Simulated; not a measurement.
# ZrCo$_{3}$B$_{2}$: strain energy, fitted

ZrCo$_{3}$B$_{2}$, P6/mmm, a = 4.795 Å, c = 3.022 Å. The structure is a COD entry; whether it is the stable form wasn't checked. The program: PBEsol, PAW, 420 eV, Γ-centred 12×12×12 mesh on 6 atoms, Gaussian smearing 0.10 eV; no spin polarisation. Series: strain along c alone, the other axes held, atoms fixed by symmetry; x is the strain in per cent. y is the free energy over the unstrained cell, V0 = 10.030 Å³/atom.

```
x (%) y (meV/atom)
 -3.0         10.71
 -2.0          4.79
 -1.0          1.21
  0.0          0.00
  1.0          1.19
  2.0             ?
  3.0         10.70
```

Problem. Fit y = c2 x² + c3 x³ to the other rows, turn c2 into a modulus, and predict the missing energy.

Solution. Least squares on the rows shown. y = 1.190 x² − 0.0003432 x³. In eV per unit strain² c2 is 11.90; this is C33 with relaxed ions (E = ½ C33 V0 ε²): 2 × 11.90 × 160.2 / (10.030) = 380 GPa. At x = 2.0 the fit asked for gives 4.76 meV/atom. The run gave 4.76 meV/atom, the same to the digits shown.

Cost: 7 of the runs behind this (PBEsol single point; inputs of 6 atoms) needed 6.2 to 9.6 s of wall time each (median 8.6 s), on one thread of AMD EPYC 9R45 (Zen 5). The hosts were shared with other jobs. The program was a development build.
